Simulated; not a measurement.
## Clamped-ion strain scan in AlNi2

Computed with DFT PBEsol, scalar-relativistic, plane waves, PAW. Cutoff 420 eV, Γ-centred 12×12×10 k-points, Gaussian smearing of 0.15 eV. No spin polarisation. A magnetic state may lie lower. Energies are free energies at this smearing, counted from the undisturbed cell; pressure is positive in compression.

The starting cell (relaxed at this level; it needn't be the usual structure):

```
Al Ni
1.0
     3.97490    0.00000    0.00000
    -1.98745    3.44236    0.00000
     0.00000    0.00000    4.90604
Al Ni
2 4
Cartesian
  0.0000 2.2949 0.9448
  1.9874 1.1475 3.9612
  0.0000 2.2949 3.3731
  1.9874 1.1475 1.5330
  0.0000 0.0000 2.4530
  0.0000 0.0000 0.0000
```

The cell is strained by ε times the Voigt pattern (0, 1, 0, 0, 0, 0) (xx, yy, zz, yz, xz, xy; engineering shear) with fractional coordinates fixed. The cell is metallic on the mesh throughout.

Q: Over the sampled range (-0.0400 to 0.0300), is the undisturbed cell the lowest point?

A: Yes, every other sampled point lies higher.

The scan:

| ε | ΔE (meV/atom) |
| --- | --- |
| -0.0400 | 21.6 |
| -0.0200 | 5.2 |
| 0.0000 | 0.0 |
| 0.0300 | 9.8 |

Cost: 4 runs of about 3.6 core-minutes in all, on Arm Neoverse V2 (shared hosts).